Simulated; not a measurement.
Input file:

```yaml
crystal:
  lattice:
    - [3.3494300925, 0.0, 0.0]
    - [0.0, 1.7534909105, 4.6783610842]
    - [0.0, -1.7534909105, 4.6783610842]
  atoms:
    - { symbol: Ti, position: [0.0, 0.1339552808, 0.1339552808] }
    - { symbol: Nb, position: [0.5, 0.8579735181, 0.8579735181] }
    - { symbol: Al, position: [0.5, 0.5569142146, 0.5569142146] }
    - { symbol: Al, position: [0.0, 0.4511569865, 0.4511569865] }
basis:
  ecutwfc: 420
kpoints:
  mp_grid: { grid: [12, 12, 12] }
hamiltonian:
  xc: pbesol
scf:
  occupations: { method: gaussian, width: 0.1 }
output:
  forces: true
  stress: true
  eigenvalues: true
  populations: true
```

Launched with
```bash
dft run input.yaml --threads 1 --pin off --max-ram 1331MiB --backend cpu --events-out ev --progress --plain --runs-dir out
```

All numbers below come from DFT PBEsol, scalar-relativistic, plane waves, PAW.

From the run's log, abridged:

```
Pseudopotentials: kind: paw
Pseudopotential: Ti, paw, valence charge 12, recommended cutoff 420 eV (normal)
Pseudopotential: Nb, paw, valence charge 13, recommended cutoff 420 eV (normal)
Pseudopotential: Al, paw, valence charge 3, recommended cutoff 420 eV (normal)
Functional definition: PBEsol
Crystal: 4 atoms, lattice volume = 54.954 Å³
Basis set: ecut = 420 eV, 1069 PW (Γ), exchange–correlation on 48×72×72 points (8 copies of the dense FFT grid, shifted against one another)
Bands: 20, of which v1, the nominal top of the filled ones, is band 16 counted from 1 (15 counted from 0)
Symmetry: 4 space group operations
Space group: Amm2 (ITA 38), of the structure as read, at distance tolerance 3.8e-5 Å
k-points: 301 of 1728 (time reversal used)
Initial density: superposition of atomic densities (neutral atoms: chi_scale 0, normalization atom), corrected by the library's trained network
Initial wavefunctions: pseudopotential atomic-orbital guess
Functional: x = pbesol(κ = 0.804, μ = 0.12345679), c = pbesol(β = 0.046)
SCF iter   1: F=—  HF=-8014.521616 eV  |F-HF|=—  |Δ(HF+E_count)|=         —  Δρ=5.22e-3  dr2=1.54e-2  ethr=1.77e-3  ⟨swp⟩=5.6  Hψ=30477  notcnv=0
SCF iter   2: F=—  HF=-8014.518798 eV  |F-HF|=—  |Δ(HF+E_count)|=   2.82e-3  Δρ=2.73e-3  dr2=4.83e-3  ethr=4.98e-5  ⟨swp⟩=1.0  Hψ=8438  notcnv=0  defer=1
SCF iter   3: F=—  HF=-8014.517774 eV  |F-HF|=—  |Δ(HF+E_count)|=   1.02e-3  Δρ=5.35e-4  dr2=2.96e-4  ethr=1.56e-5  ⟨swp⟩=2.0  Hψ=7649  notcnv=0  defer=1
SCF iter   4: F=—  HF=-8014.517700 eV  |F-HF|=—  |Δ(HF+E_count)|=   7.47e-5  Δρ=9.49e-5  dr2=5.15e-6  ethr=9.53e-7  ⟨swp⟩=2.0  Hψ=8133  notcnv=0  defer=1
SCF iter   5: F=—  HF=-8014.517600 eV  |F-HF|=—  |Δ(HF+E_count)|=   9.99e-5  Δρ=2.20e-5  dr2=2.57e-7  ethr=1.66e-8  ⟨swp⟩=2.0  Hψ=8186  notcnv=0  defer=1
SCF iter   6: F=-8014.517599 eV  HF=-8014.517599 eV  |F-HF|=1.41e-8  |Δ(HF+E_count)|=   8.17e-8  Δρ=5.85e-6  dr2=1.82e-8  ethr=3.23e-10  ⟨swp⟩=5.5  Hψ=26507  notcnv=0
SCF 1 converged in 6 iterations: F = -8014.517599 eV  dr2 = 1.82e-8
SCF converged after 6 iterations
Free energy (F): -8014.517599 eV
Harris-Foulkes:  -8014.517599 eV  (|F-HF|=1.41e-8)
Internal energy: -8014.504599 eV  (E = F + TS)
E sigma→0 (E₀):  -8014.511099 eV
Entropy (-TS):   -0.013000 eV (-3.250 meV/atom)
Fermi energy:    14.242540 eV
--- Per-component energies (eV) ---
  E_band       = -193.531803
  E_kinetic    = 735.226877
  E_local      = -1739.792775  (includes V_loc(G=0)·N_el)
  E_nonlocal   = 159.804014
  E_hartree    = 672.620292
  E_xc         = -358.680538
  E_vxc        = -403.126000  (∫ρ·V_xc dr)
  E_paw        = -4954.381408  (= ΣΔE_a)
  E_vpaw       = -290.885915  (= ΣTr[D̂ρ^β])
  E_aug_tail   = 0.000117  (compensation charges beyond the density's cutoff)
  E_ewald      = -2529.667549
  E_core_change = 0.366371  (= ΣΔE_core)
  E_smearing   = -0.013000  (= −TS)
--- Forces (eV/Å), atoms counted from 1 ---
  atom   1  Ti     0.00000000     0.00000000     3.92939539
  atom   2  Nb     0.00000000     0.00000000    -3.03449156
  atom   3  Al     0.00000000     0.00000000     9.23816427
  atom   4  Al     0.00000000     0.00000000   -10.13312097
--- Stress (GPa, compression-positive) ---
       92.309758       0.000000       0.000000
        0.000000      31.178505       0.000000
        0.000000       0.000000      44.076176
  P = ⅓ Tr σ = 55.8548 GPa (558.548 kbar)
--- Band table (eV; the first three rows and the last of 301) ---
  k-point 0: bands = ["-41.5387", "-39.6647", "-17.9869", "-17.9586", "-17.9036", "-15.8389", "-15.8248", "-15.7075", "4.5676", "9.7440", "11.8972", "12.7232", "12.7424", "13.4398", "13.5277", "15.3720", "15.7665", "15.9808", "16.5229", "17.0208"]
  k-point 1: bands = ["-41.5383", "-39.6641", "-17.9924", "-17.9575", "-17.9031", "-15.8517", "-15.8233", "-15.7068", "4.6651", "9.8149", "11.7382", "12.1657", "13.3866", "13.4722", "13.6953", "15.2522", "15.3190", "15.8599", "16.4679", "17.4686"]
  k-point 2: bands = ["-41.5374", "-39.6623", "-18.0075", "-17.9545", "-17.9018", "-15.8837", "-15.8216", "-15.7049", "4.9443", "9.9831", "11.1416", "12.2637", "13.4430", "13.5297", "14.3212", "14.7041", "15.0523", "15.5807", "16.3138", "17.7411"]
  k-point 300: bands = ["-41.5300", "-39.6483", "-18.0216", "-17.9773", "-17.9457", "-15.9350", "-15.8169", "-15.8088", "7.8254", "8.0523", "11.4492", "11.9161", "13.3215", "13.3251", "13.6676", "13.8354", "14.8153", "15.0710", "17.0327", "17.0703"]
--- Löwdin populations: 4 sites ---
  site symbol q [e]
     0     Ti     11.4510
     1     Nb     12.9710
     2     Al      3.2227
     3     Al      3.1616
  spilling = 0.006250 (of n_electrons = 31.000000)
```

The run converged.

Run time: the PBEsol single point behind this (4 atoms in its input) took 63 s on one thread (processor not recorded). The program was a development build.
